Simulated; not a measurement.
The system is Al2O3.

```
CELL_PARAMETERS angstrom
2.39880 1.38495 4.46271
-2.39880 1.38495 4.46271
0.00000 -2.76990 4.46271
ATOMIC_POSITIONS crystal
Al 0.69320 0.69320 0.69320
Al 0.30680 0.30680 0.30680
Al 0.50000 0.50000 0.50000
Al 0.00000 0.00000 0.00000
O 0.10797 0.39604 0.72036
O 0.27964 0.89203 0.60396
O 0.60396 0.27964 0.89203
O 0.39604 0.72036 0.10797
O 0.72036 0.10797 0.39604
O 0.89203 0.60396 0.27964
```

Measurements of this composition are mostly on another form, of space group No. 167.

| Item | Value |
| --- | --- |
| Program | unnamed code |
| Task | relaxation of cell and atoms |
| Functional | BLYP |
| Potentials or basis | built-in PAW |
| Cutoff | 420 eV (not typed: the program's choice for these potentials) |
| k mesh | 7 × 7 × 7 |
| Occupations | fermi-dirac, width 0.05 eV |
| Spin | no spin polarisation |

At the start: volume 8.90 Å³/atom.

Question: Where does the relaxation end?

Answer: It ends after 10 steps and the volume is 9.37 Å³/atom (+5.4 %); space group R-3 (No. 148, to 0.05 Å).

Step by step:
```tsv
step	energy change (eV)	largest force (eV/Å)	volume (Å³)
1	0.0000	0.2304	88.96
2	-0.0936	0.1753	90.97
3	-0.1271	0.0879	93.30
4	-0.1268	0.0563	93.44
5	-0.1278	0.0173	93.29
6	-0.1275	0.0048	93.39
7	-0.1637	0.0085	93.39
8	-0.1625	0.0035	93.71
9	-0.1624	0.0002	93.73
10	-0.1645	0.0004	93.73
```

Final structure:
```xyz
10
Lattice="2.4391 1.4082 4.5482 -2.4391 1.4082 4.5482 0.0000 -2.8164 4.5482" Properties=species:S:1:pos:R:3 pbc="T T T"
Al    0.0000    0.0000    9.4681
Al    0.0000    0.0000    4.1766
Al    0.0000    0.0000    6.8223
Al    0.0000    0.0000    0.0000
O    -0.7067   -1.3172    5.5640
O    -1.4941   -0.0465    8.0807
O     0.7873   -1.2706    8.0807
O    -0.7873    1.2706    5.5640
O     1.4941    0.0465    5.5640
O     0.7067    1.3172    8.0807
```

Caveat: the plane-wave basis is chosen anew once the cell has moved, so the energies of steps on either side of that aren't comparable; the pressure holds a Pulay correction of +1.0 GPa for the finite cutoff; the PAW data sets come from PBE, with cores solved anew for the run's functional, which leaves a small shift of forces and pressure.

A run of the BLYP cell relaxation behind this (10 atoms in its input) took 30 s of wall time on 4 threads of Arm Neoverse V1, with a peak memory of 0.51 GiB. Launch command: `dft run input.yaml --threads 4 --pin off --max-ram 11264MiB --backend cpu --events-out ev --progress --plain --runs-dir out`. The host was shared, so the time is rough. The program was a development build.
